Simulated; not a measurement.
This log comes from an electronic-structure code, run on TiAl2O5 (Cmcm) from a database of computed structures. The cell was relaxed beforehand with r2SCAN.

The cell given to it:
```cif
data_structure
_symmetry_space_group_name_H-M 'P 1'
_symmetry_Int_Tables_number 1
_cell_length_a 5.0065
_cell_length_b 5.0065
_cell_length_c 9.6704
_cell_angle_alpha 90.000
_cell_angle_beta 90.000
_cell_angle_gamma 137.956
_cell_volume 162.32
loop_
_atom_site_label
_atom_site_type_symbol
_atom_site_fract_x
_atom_site_fract_y
_atom_site_fract_z
_atom_site_occupancy
Ti1 Ti 0.31594 0.68406 0.75000 1
Ti2 Ti 0.68406 0.31594 0.25000 1
Al1 Al 0.35949 0.64051 0.44426 1
Al2 Al 0.64051 0.35949 0.55574 1
Al3 Al 0.35949 0.64051 0.05574 1
Al4 Al 0.64051 0.35949 0.94426 1
O1 O 0.18749 0.81251 0.56650 1
O2 O 0.81251 0.18749 0.43350 1
O3 O 0.81251 0.18749 0.06650 1
O4 O 0.18749 0.81251 0.93350 1
O5 O 0.45550 0.54450 0.61701 1
O6 O 0.54450 0.45550 0.38299 1
O7 O 0.73592 0.26408 0.75000 1
O8 O 0.26408 0.73592 0.25000 1
O9 O 0.45550 0.54450 0.88299 1
O10 O 0.54450 0.45550 0.11701 1
```

Output, abridged:
```
scf.n_extra_bands = 8 over 48 filled bands (N_el = 96.0): the run solves 56 bands
Crystal: 16 atoms, lattice volume = 162.323 Å³
Basis set: ecut = 420 eV, 3153 PW (Γ)
Symmetry: 8 space group operations
Space group: Cmcm (ITA 63)
k-points: 63 of 256
preconditioner: auto → Resta (q_TF=auto, 2.500 Å⁻¹)  ε∞=7.1  [insulator: Δε(μ)=3.056 eV  σ=0.020 eV  ℏωp=26.1 eV]
SCF 1 converged in 9 iterations: F = -12846.851685 eV  dr2 = 4.19e-8
Free energy (F): -12846.851685 eV
Fermi energy:    8.460603 eV
--- Forces (eV/Å), atoms counted from 1 ---
  atom   1  Ti      0.00000      0.05676      0.00000
  atom   2  Ti      0.00000    -0.05676      0.00000
  atom   3  Al      0.00000      0.06722    -0.03974
  atom   4  Al      0.00000    -0.06722      0.03974
  atom   5  Al      0.00000      0.06722      0.03974
  atom   6  Al      0.00000    -0.06722    -0.03974
  atom   7  O       0.00000      0.10038      0.00347
  atom   8  O       0.00000    -0.10038    -0.00347
  atom   9  O       0.00000    -0.10038      0.00347
  atom  10  O       0.00000      0.10038    -0.00347
  atom  11  O       0.00000    -0.07150      0.11018
  atom  12  O       0.00000      0.07150    -0.11018
  atom  13  O       0.00000      0.05560      0.00000
  atom  14  O       0.00000    -0.05560      0.00000
  atom  15  O       0.00000    -0.07150    -0.11018
  atom  16  O       0.00000      0.07150      0.11018
--- Stress (GPa, compression-positive) ---
        5.681187       0.000000       0.000000
        0.000000       6.165534       0.000000
        0.000000       0.000000       5.695388
  P = ⅓ Tr σ = 5.8474 GPa (58.474 kbar)
--- Band table (eV; the first three rows and the last of 63) ---
  k-point 0: bands = […, 5.9239, 5.9280, 6.0370, 6.4875, 6.6319, 6.9326, 10.2686, 10.2692, 10.3278, 10.5569, …]
  k-point 1: bands = […, 5.9275, 5.9289, 6.0111, 6.5195, 6.5351, 6.7937, 10.2689, 10.2693, 10.3628, 10.5245, …]
  k-point 2: bands = […, 5.9300, 5.9300, 6.1904, 6.1904, 6.6101, 6.6101, 10.2693, 10.2693, 10.4448, 10.4448, …]
  k-point 62: bands = […, 5.9185, 5.9185, 5.9246, 5.9246, 6.3579, 6.3579, 10.1054, 10.1054, 10.5637, 10.5637, …]
```

**Question.** Reconstruct the input, leaving the band path aside.

**Answer.**
```yaml
crystal:
  # lattice and atoms as above
kpoints:
  mp_grid: { grid: [8, 8, 4] }
hamiltonian:
  xc: pbe
scf:
  occupations: { method: fermi_dirac, width: 0.02 }
  n_extra_bands: 8
output:
  forces: true
  stress: true
  eigenvalues: true
```
The compression on the r2SCAN cell fits PBE, which tends to larger cells. A single point prints forces and stress when the output block asks for them. The lines shown narrow the functional down without fixing it; this is the one that was run. Keys that only write grids to files are left aside. Keys that aren't typed take their defaults; thresholds and the kind of smearing can't be read off these lines.

Wall time 21 s on 1 × NVIDIA H100 80GB HBM3 with 2 threads of AMD EPYC 7R13 Processor (Zen 3), on a shared host, load about 0.8 per core; peak host memory 1.3 GiB.

The values are computed, spin-unpolarised, and not measurements.
